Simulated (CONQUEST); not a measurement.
Runs of CONQUEST 1.3 on TiPbO3. Symmetry: P4mm, No. 99, tetragonal system. The conventional cell has a = 3.880 Å, b = 3.880 Å, c = 4.286 Å, α = 90.00°, β = 90.00°, γ = 90.00°. Around Pb (site symmetry 4mm) lie 8 O at 2.51 to 2.80 Å. Ti (site symmetry 4mm) has 5 O at 1.77 to 1.98 Å as nearest neighbours. O (site symmetry 4mm) is surrounded by 1 Ti at 1.77 Å. O (site symmetry 2mm) has 2 Ti at 1.98 Å as nearest neighbours. The cell is a database's computed one.

| task | level | potentials or basis | cell | gap on the mesh (eV) | pressure (GPa) | V0 of scaled cells (Å³/atom) | B0 (GPa) | largest force (eV/Å) |
| --- | --- | --- | --- | --- | --- | --- | --- | --- |
| single point | PBE | PseudoDojo NC PBE, DZP, multi-site functions of range 6.5 bohr, grid cutoff 150 Ha | atoms moved at random, drawn with an rms of 0.05 Å | 1.43 | 2.5 | - | - | 1.59 |
| single point | PBE | PseudoDojo NC PBE, DZP, multi-site functions of range 8 bohr, grid cutoff 150 Ha | atoms moved at random, drawn with an rms of 0.05 Å | 1.48 | 2.4 | - | - | 1.47 |
| single point | PBE | PseudoDojo NC PBE, DZP, multi-site functions of range 12 bohr, grid cutoff 150 Ha | atoms moved at random, drawn with an rms of 0.05 Å | 1.49 | 2.5 | - | - | 1.56 |
| single point | PBE | PseudoDojo NC PBE, DZP, multi-site functions of range 5 bohr, grid cutoff 150 Ha | atoms moved at random, drawn with an rms of 0.05 Å | 1.03 | -0.5 | - | - | 2.02 |
| single point | PBE | PseudoDojo NC PBE, DZP, multi-site functions of range 10 bohr, grid cutoff 150 Ha | atoms moved at random, drawn with an rms of 0.05 Å | 1.49 | 2.5 | - | - | 1.56 |
| equation of state | PBEsol | PseudoDojo NC PBEsol, DZP, grid of 48 × 48 × 48 points | as given | - | - | 12.85 | 171 | - |
| equation of state | PBE | PseudoDojo NC PBE, DZ, grid of 48 × 48 × 48 points | as given | - | - | (a) | 165 | - |
| single point | PBE | PseudoDojo NC PBE, DZP, multi-site functions of range 3 bohr, grid cutoff 150 Ha | atoms moved at random, drawn with an rms of 0.05 Å | 0.23 | -10.7 | - | - | 1.07 |

Alike in all rows: no spin polarisation; k mesh 7 × 7 × 6; smearing fermi-dirac 0.05 eV.

Problem. Fill in the values left out.

Solution. (a) 13.21.

Caveats: the basis of atomic orbitals isn't converged, which shifts pressures, moduli and gaps; multi-site functions contract the basis, which raises the energy a little and makes forces and stress less exact (some runs); spin-orbit coupling is left out, which as a rule narrows the gap of such compounds by several tenths of an eV (some runs); an odd mesh through Γ misses points on the zone boundary, where band edges often lie (some runs); the cell was scaled at fixed shape and fractional positions, which overstates the stiffness of a crystal with free parameters, most of all of layers and chains (some runs); the DZP basis gives volumes some 2 % larger than converged bases do, and moduli off by several per cent (some runs); the atomic basis is small (some runs).

A k mesh can miss the band edges, and the runs leave out spin-orbit coupling on Pb.

Wall times: PBE single point (6 runs), 2 to 7.4 min each on one thread of Intel Xeon Platinum 8488C (Sapphire Rapids); PBE equation of state, 10 min on one thread of Intel Xeon Platinum 8488C (Sapphire Rapids); PBEsol equation of state, 21 min on one thread of Intel Xeon Platinum 8375C (Ice Lake). The times give a sense of scale, and aren't a controlled comparison. The hosts were shared with other jobs.
